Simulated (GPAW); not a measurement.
The system is CrN.

```xyz
4
Lattice="2.9323 0.0000 0.0000 0.0000 2.9323 0.0000 0.0000 0.0000 4.1347" Properties=species:S:1:pos:R:3 pbc="T T T"
Cr    1.4662    0.0000    1.1159
Cr    0.0000    1.4662    3.0188
N     0.0000    1.4662    0.9716
N     1.4662    0.0000    3.1630
```

The cell is a database's computed one.

Program: GPAW 26.7.0. Alike in all runs: spin collinear, ferromagnetic start; cell as given; smearing fermi-dirac 0.05 eV.

Order these runs on this cell by their pressure, lowest first.
A. level LDA; potentials or basis the program's PAW data sets (release 1.2.1) made for this functional, pw; k mesh 6 × 6 × 4; cutoff (eV) 800; maxiter 150; band path GXMGZRAZ,XR,MA; band points 60; mesh quality coarse
B. level PBEsol; potentials or basis PAW data sets generated in the run's folder for this functional, pw; k mesh 7 × 7 × 5; cutoff (eV) 600; maxiter 120; convergence default; mesh quality not flagged
C. level PBEsol; potentials or basis PAW data sets generated in the run's folder for this functional, pw; k mesh 6 × 6 × 4; cutoff (eV) 800; maxiter 150; band path GXMGZRAZ,XR,MA; band points 60; mesh quality coarse

A (-27.8 GPa), B (-18.5 GPa), C (-11.5 GPa).

Caveats: some runs use coarse meshes; only a ferromagnetic start was run, and an antiferromagnetic order may lie lower in energy; the cutoff is short for stress and forces, so pressures can be off by a GPa or more (some runs); so large a pressure means that the cell lies far from this level's equilibrium, or that cutoff or potentials fall short (some runs).

Wall time of the runs with 4 atoms in the input: PBEsol single point, 39 s; PBEsol band structure, 1.9 min; LDA band structure, 2.4 min. They ran on one thread of Arm Neoverse V2. The times give a sense of scale, and aren't a controlled comparison. The hosts were shared with other jobs, which can slow a run.
